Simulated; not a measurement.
## Does relaxation matter for the field gradients of Na2S with phosphorus replacing S?

Start: a supercell of Na2S (antifluorite type, Fm-3m) built from a COD entry, with all atoms left at the host's positions.

```cif
data_Na16PS7
_symmetry_space_group_name_H-M 'Fm-3m'
_symmetry_Int_Tables_number 225
_cell_length_a 13.0940
_cell_length_b 13.0940
_cell_length_c 13.0940
_cell_angle_alpha 90.000
_cell_angle_beta 90.000
_cell_angle_gamma 90.000
loop_
_atom_site_label
_atom_site_type_symbol
_atom_site_symmetry_multiplicity
_atom_site_Wyckoff_symbol
_atom_site_fract_x
_atom_site_fract_y
_atom_site_fract_z
Na1 Na 32 f 0.1250 0.1250 0.1250
Na4 Na 32 f 0.6250 0.3750 0.3750
P P 4 a 0.0000 0.0000 0.0000
S18 S 24 d 0.2500 0.2500 0.0000
S24 S 4 b 0.5000 0.5000 0.5000
```

One atom of each set is listed; the run and its k-mesh use a cell of 24 atoms with edges of 9.26, 9.26, 9.26 Å.

All values are calculated (DFT, PBE, plane waves and PAW, scalar-relativistic, 420 eV cutoff, Γ-centred 3×3×3 k-points, Fermi–Dirac smearing 0.01 eV, cell charge -1), not measured.

The largest force at the start is 0.23 eV/Å. Relaxing the ions at fixed cell moves them by 0.056 Å at most (atom 16, Na) and 0.036 Å rms. End positions:

Na1 (0.1225, 0.1225, 0.1225)
Na4 (0.6263, 0.3737, 0.3737)
P (0.0000, 0.0000, 0.0000)
S18 (0.2500, 0.2500, 0.0000)
S24 (0.5000, 0.5000, 0.5000)

```
site  moved (Å)            first shell before             first shell after  V_zz before (10²¹ V/m²)  η before
 Na1      0.056  1 P at 2.83 Å, 3 S at 2.83 Å  1 P at 2.78 Å, 3 S at 2.85 Å                    -0.49      0.00
 Na4      0.029                 4 S at 2.83 Å            4 S at 2.83–2.86 Å                    0.088      0.00
   P      0.000                8 Na at 2.83 Å                8 Na at 2.78 Å                     0.00         –
 S18      0.000                8 Na at 2.83 Å           8 Na at 2.83–2.85 Å                    -1.98      0.02
```

**Question.** How do the gradients change?

**Answer.** 

| site | V_zz after | η after | change of V_zz |
| --- | --- | --- | --- |
| Na1 | -0.68 | 0.00 | -0.19 |
| Na4 | 0.16 | 0.00 | +0.07 |
| P | 0.00 | – | 0.00 |
| S18 | -1.44 | 0.08 | +0.54 |

The largest change of V_zz is on S18, from -1.98 to -1.44. In per cent, |V_zz| changes by -28 on S (all sites that start above 0.5). Other sites without a gradient aren't listed.

The defect repeats with the cell of 24 atoms, so it feels its images: sites between two images don't show the values beside a lone defect, and zeros or small values of η there can come from the images' arrangement. A uniform background compensates the cell's charge.
Before: With a gap of 0.8 eV on this mesh, small gradients can still move by 0.1 × 10²¹ V/m² or more as the k-mesh gets denser. The neighbours have not yet relaxed around the defect (largest force 0.23 eV/Å), so a real crystal will differ.
After: The relaxation keeps the site symmetry m-3m of the start, so the impurity can't leave its site; a start off the site could end lower.

Of two timed runs behind this (inputs of 24 atoms), the shorter needed 28 s of wall time and the longer 46 s, on one thread of Arm Neoverse V2. Launch command: `dft run input.yaml --threads 1 --pin off --max-ram 3072MiB --backend cpu --events-out ev --progress --plain --runs-dir out`. The machines were shared with other jobs. The program was a development build.
